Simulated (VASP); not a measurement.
Input of a VASP 6.6.1 run:

The input INCAR:

```
SYSTEM = CsI
PREC = Accurate
ENCUT = 520
EDIFF = 1E-6
ISMEAR = 0
SIGMA = 0.05
LREAL = .False.
LASPH = .True.
NELM = 100
ALGO = Normal
ISIF = 2
LWAVE = .False.
LCHARG = .True.
GGA = CA
LELF = .True.
LVHAR = .True.
NBANDS = 15
```

KPOINTS

```
Automatic mesh
0
Gamma
  6 6 6
  0 0 0
```

File POSCAR:

```
CsI
1.0
    4.5667000000      0.0000000000      0.0000000000
    0.0000000000      4.5667000000      0.0000000000
    0.0000000000      0.0000000000      4.2013640000
Cs I
1 1
Direct
    0.0000000000      0.0000000000      0.0000000000
    0.5000000000      0.5000000000      0.5000000000
```

Potentials or basis: VASP PAW LDA potentials, release 64 (Cs_sv, I).

Run with:

```console
$ cat potpaw_LDA.64/Cs_sv/POTCAR potpaw_LDA.64/I/POTCAR > POTCAR
$ mpirun -np 1 vasp_std > vasp.out
```

Estimate the band gap on the k mesh.

3.34 eV, indirect (least direct gap 3.41 eV).

What does it give for the pressure?

-0.4 GPa.

Stress tensor (GPa, compression positive):
```
-0.92  0.00  0.00
 0.00 -0.92  0.00
 0.00  0.00  0.74
```

Caveat: spin-orbit coupling is left out, which moves the levels of the heavy elements. A k mesh can miss the band edges.

The LDA single point behind this (2 atoms in its input) took 22 s of wall time on one MPI rank of Intel Xeon Platinum 8488C (Sapphire Rapids). The host was shared with other jobs.
